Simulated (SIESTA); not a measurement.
A run of SIESTA 5.4.2:

Contents of ZrSeS.fdf:

```
SystemName                      ZrSeS
SystemLabel                     ZrSeS
NumberOfSpecies                 3
NumberOfAtoms                   6
%block ChemicalSpeciesLabel
  1  34 Se
  2  40 Zr
  3  16 S
%endblock ChemicalSpeciesLabel

LatticeConstant                 1.0 Ang
%block LatticeVectors
     3.7500238339     0.0000000000     0.0000000000
    -1.8750119170     3.2476159049     0.0000000000
     0.0000000000     0.0000000000    24.2321087880
%endblock LatticeVectors
AtomicCoordinatesFormat         Fractional
%block AtomicCoordinatesAndAtomicSpecies
     0.3333333300     0.6666666600     0.3095066990  1  Se
     0.6666666700     0.3333333400     0.3761800593  2  Zr
     0.0000000000     0.0000000000     0.4331974566  3  S
     0.3333333300     0.6666666600     0.5668025434  1  Se
     0.6666666700     0.3333333400     0.6334759038  2  Zr
     0.0000000000     0.0000000000     0.6904933010  3  S
%endblock AtomicCoordinatesAndAtomicSpecies

%block kgrid.MonkhorstPack
    8   0   0  0.0
    0   8   0  0.0
    0   0   1  0.0
%endblock kgrid.MonkhorstPack
XC.Functional                   GGA
XC.Authors                      AM05
PAO.BasisSize                   DZP
PAO.EnergyShift                 0.003 Ry
Mesh.Cutoff                     800 Ry
OccupationFunction              FD
ElectronicTemperature           0.05 eV
Slab.DipoleCorrection           vacuum
MaxSCFIterations                120
SCF.MustConverge                false
SCF.Mixer.Method                Pulay
SCF.Mixer.Weight                0.25
SCF.Mixer.History               8
SCF.DM.Tolerance                5.0e-05
SCF.H.Tolerance                 1.0e-03 eV
WriteForces                     true
Charge.Mulliken                 end
%block PAO.Basis
  Se 4
  n=4 0 2
    5.129 0.000
  n=4 1 2
    6.695 0.000
  n=3 2 2
    2.662 0.000
  n=4 2 1
    6.695
  Zr 5
  n=4 0 2
    3.497 0.000
  n=5 0 2
    9.004 0.000
  n=4 1 2
    4.065 0.000
  n=5 1 1
    9.004
  n=4 2 2
    7.326 0.000
%endblock PAO.Basis
```

Potentials or basis: PseudoDojo 0.4 standard (PBEsol files), DZP (energy shift 0.003 Ry; two zetas on semicore shells).

Command:

```sh
$ siesta < ZrSeS.fdf > ZrSeS.out 2>&1
```

Hardware: 1 thread of Arm Neoverse N1 (shared host).

Estimate the wall time of this run.

Wall time 4.1 min on 1 thread of Arm Neoverse N1, with other jobs on the host, peak memory 0.69 GiB. Counts: scf iterations 13, k points 37, bands 118.
